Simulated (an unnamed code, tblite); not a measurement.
# SnS with GFN2-xTB from a Python script

These are simulated results from tblite 0.8.0, not measurements. The cell began as a measured structure and was relaxed with r2SCAN+rVV10 in plane waves (unnamed code). All runs are without spin polarisation.

The symmetry is Cmcm (No. 63, orthorhombic); a = 4.061 Å, b = 11.579 Å, c = 4.065 Å in the conventional setting, 23.89 Å³ an atom. Sn is surrounded by 5 S at 2.57–2.89 Å; S is surrounded by 5 Sn at 2.57–2.89 Å.

tblite solves periodic systems at the zone centre alone, so the script builds a cluster of 2×1×2 conventional cells (32 atoms), which folds in a coarse mesh of k points.

Input script:

```python
import json
from ase import Atoms
from ase.build import make_supercell
from ase.units import Bohr, GPa, Hartree
from tblite.interface import Calculator

atoms = Atoms(['Sn', 'Sn', 'S', 'S'],
              cell=[[2.03031954, -5.78955446, 0.0], [2.03031954, 5.78955446, 0.0], [0.0, 0.0, 4.06470823]],
              scaled_positions=[[0.874746023, 0.125253977, 0.25], [0.125253977, 0.874746023, 0.75], [0.652440636, 0.347559364, 0.25], [0.347559364, 0.652440636, 0.75]],
              pbc=True)
cluster = make_supercell(atoms, [[2, 2, 0], [-1, 1, 0], [0, 0, 2]])
calc = Calculator('GFN2-xTB', cluster.numbers, cluster.positions / Bohr, lattice=cluster.cell[:] / Bohr, periodic=cluster.pbc)
calc.set('temperature', 0.02 / Hartree)
calc.set('max-iter', 150)
res = calc.singlepoint()
levels = res.get('orbital-energies') * Hartree
nv = round(res.get('orbital-occupations').sum() / 2)
cells = len(cluster) // len(atoms)
out = {'energy_per_cell': res.get('energy') * Hartree / cells, 'homo': levels[nv - 1], 'lumo': levels[nv],
       'stress': (-res.get('virial') * Hartree / cluster.get_volume() / GPa).tolist(), 'charges': res.get('charges')[:len(atoms)].tolist(), 'electrons': 2 * nv / cells}
json.dump(out, open('results.json', 'w'))
for key, value in out.items():
    print(key, value)
```

Command: `python run.py`.

What it printed:

```
------------------------------------------------------------
  cycle        total energy    energy error   density error
------------------------------------------------------------
      1     -82.48177534988  -8.2584851E+01   4.7032738E-01
      2     -73.17158490786   9.3101904E+00   9.3939629E-01
      3     -87.57692813907  -1.4405343E+01   2.1133051E-01
      4     -87.48051520490   9.6412934E-02   1.8567330E-01
      5     -87.35054377212   1.2997143E-01   1.8417112E-01
      6     -87.36541520849  -1.4871436E-02   1.3634395E-01
      7     -86.16735199151   1.1980632E+00   2.3426820E-01
      8     -87.19584747466  -1.0284955E+00   2.1400066E-01
      9     -86.61111666939   5.8473081E-01   3.2194045E-01
     10     -86.58161416835   2.9502501E-02   3.4214423E-01
     11     -86.98237748375  -4.0076332E-01   2.7043194E-01
     12     -86.60281327237   3.7956421E-01   1.6474087E-01
     13     -87.56451910291  -9.6170583E-01   3.1176443E-02
     14     -87.54775259336   1.6766510E-02   3.0147327E-02
     15     -87.55587021816  -8.1176248E-03   2.2276560E-02
     16     -87.56529634330  -9.4261251E-03   1.3598186E-02
     17     -87.56312797380   2.1683695E-03   1.4039892E-02
     18     -87.56708605363  -3.9580798E-03   8.1837505E-03
     19     -87.56777652165  -6.9046801E-04   6.0356484E-03
     20     -87.56779288684  -1.6365195E-05   6.1295956E-03
     21     -87.56788248544  -8.9598603E-05   5.8690942E-03
     22     -87.56829992425  -4.1743880E-04   4.4074353E-03
     23     -87.56831275613  -1.2831883E-05   4.2820510E-03
     24     -87.56828259890   3.0157228E-05   4.1216112E-03
     25     -87.56842630561  -1.4370670E-04   2.7357274E-03
     26     -87.56839830282   2.8002791E-05   2.9762674E-03
     27     -87.56847729228  -7.8989465E-05   2.4511762E-03
     28     -87.56848860161  -1.1309331E-05   2.2918201E-03
     29     -87.56850891910  -2.0317487E-05   2.2000474E-03
     30     -87.56851399287  -5.0737702E-06   2.1166393E-03
     31     -87.56851688443  -2.8915625E-06   2.0476158E-03
     32     -87.56852881033  -1.1925903E-05   1.9227901E-03
     33     -87.56853514891  -6.3385744E-06   1.7305964E-03
     34     -87.56856359066  -2.8441747E-05   9.9510728E-04
     35     -87.56856478414  -1.1934845E-06   9.7144926E-04
     36     -87.56856532439  -5.4025193E-07   9.6028383E-04
     37     -87.56856622355  -8.9915518E-07   9.3669650E-04
     38     -87.56856587470   3.4885096E-07   9.4633368E-04
     39     -87.56856578718   8.7515119E-08   9.4821714E-04
     40     -87.56857551662  -9.7294343E-06   7.5590833E-04
     41     -87.56857085377   4.6628491E-06   9.2425354E-04
     42     -87.56857461465  -3.7608804E-06   1.0067356E-03
     43     -87.56857395003   6.6461710E-07   1.0162905E-03
     44     -87.56857390203   4.8004125E-08   1.0161571E-03
     45     -87.56857415353  -2.5150489E-07   1.0035401E-03
     46     -87.56857939175  -5.2382190E-06   7.5367072E-04
     47     -87.56857946787  -7.6122376E-08   7.4950175E-04
     48     -87.56857906934   3.9852794E-07   7.2718314E-04
     49     -87.56857835144   7.1790875E-07   7.4646436E-04
     50     -87.56857645230   1.8991348E-06   8.3086928E-04
     51     -87.56857772922  -1.2769239E-06   6.9150690E-04
     52     -87.56857613430   1.5949269E-06   7.6240991E-04
     53     -87.56857905873  -2.9244355E-06   6.1300367E-04
     54     -87.56857813554   9.2319404E-07   6.7063377E-04
     55     -87.56857981192  -1.6763769E-06   6.0560548E-04
     56     -87.56858109273  -1.2808151E-06   4.8098678E-04
     57     -87.56858080698   2.8574884E-07   5.2907207E-04
     58     -87.56858169679  -8.8980579E-07   3.9784180E-04
     59     -87.56858260408  -9.0729439E-07   2.8635122E-04
     60     -87.56858266282  -5.8734898E-08   2.7490568E-04
     61     -87.56858278304  -1.2022254E-07   2.6440491E-04
     62     -87.56858315096  -3.6791856E-07   2.0274601E-04
     63     -87.56858342495  -2.7399524E-07   1.5386653E-04
     64     -87.56858355500  -1.3004642E-07   1.3204501E-04
     65     -87.56858354990   5.0966946E-09   1.3221771E-04
     66     -87.56858358263  -3.2727854E-08   1.2731294E-04
     67     -87.56858361083  -2.8195544E-08   1.2424138E-04
     68     -87.56858367900  -6.8171005E-08   1.1420892E-04
     69     -87.56858366694   1.2053007E-08   1.1720051E-04
     70     -87.56858383049  -1.6354423E-07   9.0476552E-05
     71     -87.56858388123  -5.0736759E-08   8.6351503E-05
     72     -87.56858388997  -8.7487706E-09   8.5707191E-05
     73     -87.56858388997  -5.6843419E-13   8.5706266E-05
     74     -87.56858388777   2.2021140E-09   8.8849649E-05
     75     -87.56858391325  -2.5473710E-08   8.0874001E-05
     76     -87.56858391575  -2.5065106E-09   7.9338627E-05
     77     -87.56858393058  -1.4826000E-08   7.4200265E-05
     78     -87.56858393380  -3.2207339E-09   7.2201716E-05
     79     -87.56858393254   1.2595081E-09   7.2509463E-05
     80     -87.56858394492  -1.2384589E-08   6.6536461E-05
     81     -87.56858397427  -2.9343809E-08   5.3732408E-05
     82     -87.56858398272  -8.4543785E-09   5.3779240E-05
     83     -87.56858398128   1.4388348E-09   5.2607973E-05
     84     -87.56858399705  -1.5762595E-08   4.0694165E-05
     85     -87.56858399779  -7.4768991E-10   3.7276713E-05
     86     -87.56858399550   2.2970710E-09   3.2571507E-05
     87     -87.56858399880  -3.3000873E-09   2.9182289E-05
     88     -87.56858399929  -4.9088555E-10   3.0889730E-05
     89     -87.56858400652  -7.2288913E-09   2.2140075E-05
     90     -87.56858400677  -2.5275426E-10   1.9195431E-05
------------------------------------------------------------

energy_per_cell -297.85781787693054
homo -9.550759723005637
lumo -7.7992450320237605
stress [[1.8529137951445374, -5.614805042150894e-10, 2.2088847015679065e-11], [-5.614804657359466e-10, -3.2663541475315307, 1.5361121192268153e-05], [2.208891449285236e-11, 1.5361121192230016e-05, 1.7994330895276396]]
charges [0.45029325702090717, 0.45032239431227733, -0.4502977498350967, -0.45030187154525664]
electrons 20.0
```

The cycle table is in hartree for the whole cluster, and the lines after it are in eV (the energy for one cell). The printed stress is in GPa and positive in compression, and the pressure is its mean diagonal.

GFN2-xTB gives a gap of 1.75 eV. On the same cell, plane-wave PBE (unnamed code, 6×6×6 k points and the special points) gives a gap of 0.20 eV and r2SCAN a gap of 0.33 eV; on shared hosts these took about 2.5 and 7.1 core-seconds on the 4-atom cell. Spin-orbit coupling, left out in all these runs, can cut or reorder the gap by tenths of an eV, up to about 1 eV with Pb or Bi. xTB was fitted to molecules, so gaps, charges and pressures of solids can be far off, and the gap also depends on the size of the cluster.

The pressure on this cell is 0.1 GPa (positive in compression).

xTB was fitted mostly to molecules, and a small cluster samples few k points, so gaps, pressures and kinks along a curve can be far from a solid's.

Spin-orbit coupling is left out, which matters wherever the heavy atoms make up the band edges.
